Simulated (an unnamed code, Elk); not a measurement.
Files that Elk wrote for SnO$_{2}$, in atomic units. The calculation used DFT, PBE, all-electron APW+lo, Dirac cores, scalar-relativistic bands (Elk 11.2.3 with local patches).

```
CELL_PARAMETERS angstrom
4.73735 0.00000 0.00000
0.00000 4.73735 0.00000
0.00000 0.00000 3.18640
ATOMIC_POSITIONS crystal
Sn 0.00000 0.00000 0.00000
Sn 0.50000 0.50000 0.50000
O 0.30562 0.30562 0.00000
O 0.19438 0.80562 0.50000
O 0.69438 0.69438 0.00000
O 0.80562 0.19438 0.50000
```

The geometry is COD entry 2101853, unchecked; take it as a test cell.

Sampling and basis: a Γ-centred 4×4×6 k mesh, Fermi–Dirac smearing of 0.0272 eV, R·Kmax = 7.5 on the mean sphere radius, lmax = 10, no spin polarisation; the unnamed code's LAPW agrees with Elk's plain run of this crystal within 0.15 eV in the gap (where the two part, Elk's levels and gaps are left out).

EFG.OUT

```
(electric field gradient tensor is in Cartesian coordinates)
Species :    1 (Sn), atom :    1
 EFG tensor :
 -0.2407605471      0.3523437298      0.1020797332E-16
  0.3523437298     -0.2407605471      0.5154281646E-16
  0.1020797332E-16  0.5154281646E-16  0.4815210943    
 trace :  -0.5107025913E-14
 eigenvalues :
 -0.5931042769      0.1115831827      0.4815210943    
Species :    1 (Sn), atom :    2
 EFG tensor :
 -0.2407605471     -0.3523437298      0.1500800193E-16
 -0.3523437298     -0.2407605471      0.1277220274E-16
  0.1500800193E-16  0.1277220274E-16  0.4815210943    
 trace :   0.1054711873E-14
 eigenvalues :
 -0.5931042769      0.1115831827      0.4815210943    
Species :    2 (O), atom :    1
 EFG tensor :
  0.2411389280     -0.8810254391      0.7343224380E-16
 -0.8810254391      0.2411389280      0.7620585252E-16
  0.7343224380E-16  0.7620585252E-16 -0.4822778560    
 trace :   0.2775557562E-14
 eigenvalues :
 -0.6398865111     -0.4822778560       1.122164367    
Species :    2 (O), atom :    2
 EFG tensor :
  0.2411389280      0.8810254391      0.2447439646E-15
  0.8810254391      0.2411389280      0.2205782831E-15
  0.2447439646E-15  0.2205782831E-15 -0.4822778560    
 trace :  -0.2775557562E-15
 eigenvalues :
 -0.6398865111     -0.4822778560       1.122164367    
Species :    2 (O), atom :    3
 EFG tensor :
  0.2411389280     -0.8810254391     -0.1001017951E-15
 -0.8810254391      0.2411389280     -0.7340642143E-16
 -0.1001017951E-15 -0.7340642143E-16 -0.4822778560    
 trace :  -0.2664535259E-14
 eigenvalues :
 -0.6398865111     -0.4822778560       1.122164367    
Species :    2 (O), atom :    4
 EFG tensor :
  0.2411389280      0.8810254391     -0.5909963689E-16
  0.8810254391      0.2411389280     -0.1558825942E-15
 -0.5909963689E-16 -0.1558825942E-15 -0.4822778560    
 trace :  -0.7771561172E-15
 eigenvalues :
 -0.6398865111     -0.4822778560       1.122164367
```

EVALCORE.OUT

```
Species :    1 (Sn), atom :    1
 n =  1, l =  0, k =  1 :   -1065.112419    
 n =  2, l =  0, k =  1 :   -160.3526078    
 n =  2, l =  1, k =  1 :   -149.7493491    
 n =  2, l =  1, k =  2 :   -141.2728972    
 n =  3, l =  0, k =  1 :   -30.56977708    
 n =  3, l =  1, k =  1 :   -26.26314920    
 n =  3, l =  1, k =  2 :   -24.71529687    
 n =  3, l =  2, k =  2 :   -17.10620280    
 n =  3, l =  2, k =  3 :   -16.78670799    
 n =  4, l =  0, k =  1 :   -4.456354225    
Species :    1 (Sn), atom :    2
 n =  1, l =  0, k =  1 :   -1065.112419    
 n =  2, l =  0, k =  1 :   -160.3526078    
 n =  2, l =  1, k =  1 :   -149.7493491    
 n =  2, l =  1, k =  2 :   -141.2728972    
 n =  3, l =  0, k =  1 :   -30.56977708    
 n =  3, l =  1, k =  1 :   -26.26314920    
 n =  3, l =  1, k =  2 :   -24.71529687    
 n =  3, l =  2, k =  2 :   -17.10620280    
 n =  3, l =  2, k =  3 :   -16.78670799    
 n =  4, l =  0, k =  1 :   -4.456354225    
Species :    2 (O), atom :    1
 n =  1, l =  0, k =  1 :   -18.29314192    
Species :    2 (O), atom :    2
 n =  1, l =  0, k =  1 :   -18.29314192    
Species :    2 (O), atom :    3
 n =  1, l =  0, k =  1 :   -18.29314192    
Species :    2 (O), atom :    4
 n =  1, l =  0, k =  1 :   -18.29314192
```

(1) Convert the first atom's largest eigenvalue in EFG.OUT to Vzz in SI units.

(2) The reference level, the valence-band top, lies at 0.23993 Ha. How far below it, in eV, is the 2p3/2 level of the first atom?

Results:

(1) Elk prints second derivatives of an electron's potential energy, so Vzz = −(-0.5931) × 9.7174×10²¹ V/m² = 5.76×10²¹ V/m².

(2) 3850.8 eV.

Wall-clock times with 6 atoms in the input: unnamed code, 96 s on 2 threads of Arm Neoverse V2. The hosts were shared, and the unnamed code was a development build.
